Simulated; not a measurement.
# LaMg3: the cost of one run

Method: DFT r²SCAN, with the methods named in each step.

## Step 1: The starting structure

Symmetry: Fm-3m, No. 225, cubic system. The conventional cell has a = 7.493 Å, b = 7.493 Å, c = 7.493 Å, α = 90.00°, β = 90.00°, γ = 90.00°. Around La (site symmetry m-3m) lie 8 Mg at 3.24 Å. Mg (site symmetry m-3m) has 8 Mg at 3.24 Å as nearest neighbours. Around Mg (site symmetry -43m) lie 4 La at 3.24 Å and 4 Mg at 3.24 Å.

As a file:

```xyz
4
Lattice="0.0000 3.7465 3.7465 3.7465 0.0000 3.7465 3.7465 3.7465 0.0000" Properties=species:S:1:pos:R:3 pbc="T T T"
La    0.0000    0.0000    0.0000
Mg    3.7465    3.7465    3.7465
Mg    1.8733    1.8733    1.8733
Mg    5.6197    5.6197    5.6197
```

Atoms are numbered in the order of the input: La1, Mg2, Mg3, Mg4.

## Step 2: Cell and atoms relaxed, PAW

File input.yaml:

```yaml
crystal:
  lattice:
    - [0.0, 3.7465, 3.7465]
    - [3.7465, 0.0, 3.7465]
    - [3.7465, 3.7465, 0.0]
  atoms:
    - { symbol: La, position: [0.0, 0.0, 0.0] }
    - { symbol: Mg, position: [0.5, 0.5, 0.5] }
    - { symbol: Mg, position: [0.25, 0.25, 0.25] }
    - { symbol: Mg, position: [0.75, 0.75, 0.75] }
kpoints:
  mp_grid: { grid: [8, 8, 8] }
scf:
  occupations: { method: fermi_dirac, width: 0.05 }
hamiltonian:
  xc: r2scan
  pseudopotentials: { kind: paw }
output:
  forces: true
  stress: true
relax:
  f_tol: 0.005
  max_steps: 50
  cell: {}
```

On the command line:

```bash
$ dft run input.yaml --threads 1 --pin off --max-ram 3072MiB --backend cpu --events-out ev --progress --plain --runs-dir out
```

**Question.** How long does this run take on 1 thread of AMD EPYC 9R45 (Zen 5), shared host, and how much memory does it need?

About 11 s, with a peak of 0.74 GiB.
